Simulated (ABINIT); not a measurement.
Runs of ABINIT 10.8.3 (patched build) on AgI. The structure is cubic, space group Fm-3m (No. 225). Conventional cell: a = 6.169 Å, b = 6.169 Å, c = 6.169 Å, α = 90.00°, β = 90.00°, γ = 90.00°. I (site symmetry m-3m) is surrounded by 6 Ag at 3.08 Å. Ag (site symmetry m-3m) has 6 I at 3.08 Å as nearest neighbours. Measurements of this composition are mostly on another form, of space group No. 229.

```tsv
task	level	potentials or basis	cutoff (eV)	fine-grid cutoff	gap on the mesh (eV)	pressure (GPa)
band structure	PBEsol	PseudoDojo NC SR PBEsol v0.4.1 standard	1116	-	0.63	-3.2
band structure	r2SCAN	JTH PAW PBE v2.0	544	1088.46 eV	1.17	-0.8
band structure	LDA	JTH PAW LDA v2.0	463	925.187 eV	0.50	(a)
single point	PBEsol	PseudoDojo NC SR PBEsol v0.4.1 standard	1116	-	0.63	-3.2
```

Alike in all rows: no spin polarisation; cell as given; k mesh 8 × 8 × 8; smearing fermi-dirac 0.05 eV.

**Question.** Fill in the values left out.

**Answer.** (a) -5.1.

Caveats: spin-orbit coupling is left out, which moves the levels of the heavy elements; the PAW data sets were made with another functional, which shifts forces and pressure a little (some runs).

A k mesh can miss the band edges, and the runs leave out spin-orbit coupling on Ag, I.

The runs don't all hold the same shells in valence.

Wall times with 2 atoms in the input: LDA band structure, 14 s; PBEsol single point, 31 s; r2SCAN band structure, 71 s; PBEsol band structure, 79 s. They ran on 4 MPI ranks of Intel Xeon Platinum 8259CL (Skylake/Cascade Lake). Launch command: `mpirun --bind-to none -np 4 abinit run.abi > log 2>&1`. This isn't a like-for-like benchmark. The hosts were shared with other jobs.
